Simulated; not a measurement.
What does the program print for the nuclei with this input?

The cell is a Materials Project structure (computed, not necessarily an observed phase), taken as it stands.

```yaml
crystal:
  lattice:
    - [-3.436678, 3.436678, 3.436678]
    - [3.436678, -3.436678, 3.436678]
    - [3.436678, 3.436678, -3.436678]
  atoms:
    - { symbol: Ge, position: [0.875, 0.25, 0.125] }
    - { symbol: Ge, position: [0.75, 0.375, 0.625] }
    - { symbol: Ge, position: [0.25, 0.125, 0.875] }
    - { symbol: Ge, position: [0.625, 0.75, 0.375] }
    - { symbol: Ge, position: [0.125, 0.875, 0.25] }
    - { symbol: Ge, position: [0.375, 0.625, 0.75] }
    - { symbol: "N", position: [0.5, 0.0, 0.94502] }
    - { symbol: "N", position: [0.0, 0.44502, 0.5] }
    - { symbol: "N", position: [0.55498, 0.55498, 0.55498] }
    - { symbol: "N", position: [0.94502, 0.5, 0.0] }
    - { symbol: "N", position: [0.05498, 0.05498, 0.05498] }
    - { symbol: "N", position: [0.5, 0.0, 0.44502] }
    - { symbol: "N", position: [0.44502, 0.5, 0.0] }
    - { symbol: "N", position: [0.0, 0.94502, 0.5] }
kpoints:
  mp_grid: { grid: [6, 6, 6] }
scf:
  occupations: { method: fermi_dirac, width: 0.02 }
hamiltonian:
  xc: pbe
  pseudopotentials: { kind: paw }
output:
  forces: true
  stress: true
  populations: true
  efg:
    quadrupole_moments_barn: { Ge: -0.196, "N": 0.02044 }
    contact_densities: true
```

```sh
dft run input.yaml --threads 1 --pin off --max-ram 2560MiB --backend cpu --events-out ev --progress --plain --runs-dir out
```

Of the output, the block on the nuclei alone is shown; the set-up, the SCF iterations, energies, forces and stress are cut. One atom of each set with nearly equal values is shown.

```
--- PAW observables at the nuclei: V_zz in 10²¹ V/m², potentials from the cell's mean, atoms counted from 1 ---
  atom   1  Ge V_zz =    +0.117176   η = 0.0000   by run symmetry: allowed   C_q = -0.5553 MHz
            electrostatic potential = -4323.088723 V   contact ρ = 210221.149591 e/Å³
  atom   7  N  V_zz =    -8.753053   η = 0.0000   by run symmetry: allowed   C_q = -4.3261 MHz
            electrostatic potential = -517.301832 V   contact ρ = 1413.315149 e/Å³
```

The run took 22 s of wall time (22 s of CPU time) and 0.45 GiB at its peak, on 1 thread of Arm Neoverse V2 (aarch64; 8 cores open to the job, memory cap 2.5 GiB, no GPU), a shared host with a load of 0.6 a core.
